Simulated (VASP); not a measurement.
LaNiC2:

```xyz
4
Lattice="3.9968 0.0000 0.0000 0.0000 2.2694 3.0597 0.0000 -2.2694 3.0597" Properties=species:S:1:pos:R:3 pbc="T T T"
La    0.0000    0.0000    0.0033
Ni    1.9984    0.0000    3.7425
C     1.9984    0.6792    1.8447
C     1.9984   -0.6792    1.8447
```

The cell is a database's computed one.

```yaml
Program: VASP 6.6.1
Task: relaxation of cell and atoms
Functional: PBEsol
Potentials_or_basis: VASP PAW PBE potentials, release 64 (La, Ni, C)
Cutoff: 600 eV
k_mesh: 10 × 10 × 10
Occupations: methfessel-paxton, width 0.1 eV
Spin: no spin polarisation
```

At the start: pressure -3.6 GPa; volume 13.88 Å³/atom.

**Question.** How do energy, volume and symmetry change on relaxing?

**Answer.** Over 11 steps the energy falls by 5.5 meV/atom and the volume is 13.48 Å³/atom (-2.8 %); space group Amm2 (No. 38, to 0.05 Å).

Step by step:
```
step  energy change (eV)  largest force (eV/Å)  pressure (GPa)  volume (Å³)
   1              0.0000                0.3026           -3.63        55.51
   2             -0.0113                0.4042            2.41        53.02
   3             -0.0210                0.1142           -0.16        54.01
   4             -0.0211                0.2462            0.49        53.85
   5             -0.0215                0.0643            0.25        53.93
   6             -0.0221                0.0290           -0.04        53.94
   7             -0.0221                0.0283            0.00        53.94
   8             -0.0221                0.0121           -0.03        53.94
   9             -0.0221                0.0152           -0.05        53.94
  10             -0.0221                0.0233            0.11        53.92
  11             -0.0221                0.0011           -0.04        53.93
```

Final structure:
```cif
data_structure
_symmetry_space_group_name_H-M 'P 1'
_symmetry_Int_Tables_number 1
_cell_length_a 3.9439
_cell_length_b 3.7747
_cell_length_c 3.7747
_cell_angle_alpha 73.685
_cell_angle_beta 90.000
_cell_angle_gamma 90.000
_cell_volume 53.93
loop_
_atom_site_label
_atom_site_type_symbol
_atom_site_fract_x
_atom_site_fract_y
_atom_site_fract_z
_atom_site_occupancy
La1 La 0.00000 0.00068 0.00068 1
Ni1 Ni 0.50000 0.61211 0.61211 1
C1 C 0.50000 0.45196 0.15025 1
C2 C 0.50000 0.15025 0.45196 1
```

Caveat: the PAW data sets were made with another functional, which shifts forces and pressure a little.

Time and hardware: the PBEsol cell relaxation behind this (4 atoms in its input) took 4.3 min of wall time on 2 MPI ranks of Intel Xeon 6975P-C (Granite Rapids). Launch command: `mpirun -np 2 vasp_std > vasp.out`. The host was shared, so the time is rough.
